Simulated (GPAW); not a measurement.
NiO2:

```
Ni O
1.0
     2.43770   -1.40705    0.00000
     2.43770    1.40705    0.00000
    -1.60732    0.00000    4.52531
Ni O
1 2
Direct
  0.00000 0.00000 0.00000
  0.26200 0.26200 0.76900
  0.73800 0.73800 0.23100
```

Base run:

| Item | Value |
| --- | --- |
| Program | GPAW 26.7.0 |
| Functional | PBEsol |
| Potentials or basis | PAW data sets generated in the run's folder for this functional |
| Cutoff | 800 eV |
| Basis | pw |
| k mesh | 7 × 7 × 4 |
| Occupations | fermi-dirac, width 0.05 eV |
| Spin | collinear spin, ferromagnetic start |
| Starting moments | [1.0, 0.0, 0.0] μB |

Its results: band gap on the k mesh 0.72 eV, indirect (least direct gap 0.89 eV); pressure -14.3 GPa; net moment 0.00 μB per cell; largest force 1.890 eV/Å.

The run is repeated on the same cell with these changes: functional from PBEsol to LDA; potentials or basis from PAW data sets generated in the run's folder for this functional to the program's PAW data sets (release 1.2.1) made for this functional. What comes out?

Band gap on the k mesh 0.65 eV, indirect (least direct gap 0.83 eV); pressure -22.2 GPa; net moment 0.00 μB per cell; largest force 2.328 eV/Å.

Caveats: the stock nickel data set gives pressures a few GPa off other programs; the run has no moments, though such compounds are often magnetic; a magnetic state may lie lower; forces of over 1 eV/Å show positions far from the minimum, so gaps and moduli don't describe the material at rest.

Not every run made on this cell is shown here.

Wall times with 3 atoms in the input: LDA band structure, 2.9 min; PBEsol band structure, 3.1 min. They ran on one thread of Arm Neoverse V1. Each time covers all that its run computed. The hosts were shared with other jobs, which can slow a run.
